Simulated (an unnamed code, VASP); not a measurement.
**Two plane-wave programs on BP**

Contents of INCAR:

```
SYSTEM = BP
PREC = Accurate
ENCUT = 520
EDIFF = 1E-7
ISMEAR = -1
SIGMA = 0.05
LREAL = .False.
LASPH = .True.
NELM = 60
ALGO = Normal
ISIF = 2
LWAVE = .False.
LCHARG = .False.
GGA = PE
NBANDS = 16
```

The input KPOINTS:

```
Automatic mesh
0
Gamma
  10 10 5
  0 0 0
```

POSCAR

```
BP
1.0
    3.2094309245      0.0000000000      0.0000000000
   -1.6047154623      2.7794487124      0.0000000000
    0.0000000000      0.0000000000      5.3251081505
P B
2 2
Direct
    0.3333333333      0.6666666667      0.3745926600
    0.6666666667      0.3333333333      0.8745926600
    0.3333333333      0.6666666667      0.0004073400
    0.6666666667      0.3333333333      0.5004073400
```

input.yaml

```yaml
crystal:
  lattice:
    - [3.2094309245, 0.0, 0.0]
    - [-1.6047154623, 2.7794487124, 0.0]
    - [0.0, 0.0, 5.3251081505]
  atoms:
    - { symbol: P, position: [0.3333333333, 0.6666666667, 0.37459266] }
    - { symbol: P, position: [0.6666666667, 0.3333333333, 0.87459266] }
    - { symbol: B, position: [0.3333333333, 0.6666666667, 0.00040734] }
    - { symbol: B, position: [0.6666666667, 0.3333333333, 0.50040734] }
hamiltonian:
  xc: pbe
  pseudopotentials: { kind: paw }
kpoints:
  mp_grid: { grid: [10, 10, 5] }
scf:
  occupations: { method: fermi_dirac, width: 0.05 }
output:
  forces: true
  stress: true
  eigenvalues: true
```

Change from the starting cell: volume scaled by 1.02.

Alike in both runs: task single point; functional PBE; k mesh 10 × 10 × 5; occupations fermi-dirac, width 0.05 eV; no spin polarisation.

```csv
,VASP,unnamed code
version,VASP 6.6.1,unnamed code
potentials or method,"VASP PAW PBE potentials, release 64 (P, B)",unnamed-code PAW
plane-wave cutoff (eV),520,420
valence electrons in the cell,16,16
```

```tsv
	VASP	unnamed code	unnamed code less VASP
gap on the k mesh at the Fermi level (eV)	1.21	1.22	+0.004
least direct gap on the mesh (eV)	2.74	2.74	+0.005
pressure (GPa)	-1.8	-1.6	+0.22
largest component of the traceless stress (GPa)	0.20	0.20	-0.008
rms of the force components (eV/Å)	0.004	0.004	-0.0005
```

Atom by atom the forces differ by 0.001 eV/Å (rms over components).

Caveats: an odd mesh through Γ misses points on the zone boundary, where band edges often lie (VASP); odd divisions of the mesh miss points on the zone boundary, where band edges often lie, so the gap on the mesh can be too wide (unnamed code).

Cost of the runs:

- unnamed code: 1 s of wall time on 2 threads of an Arm Neoverse V2, started by `dft run input.yaml --threads 2 --pin off --max-ram 5120MiB --backend cpu --events-out ev --progress --plain --runs-dir out`.

Each time is that of a single run on a shared host, so it is rough. A run may also have computed things that aren't shown. The unnamed code was a development build.
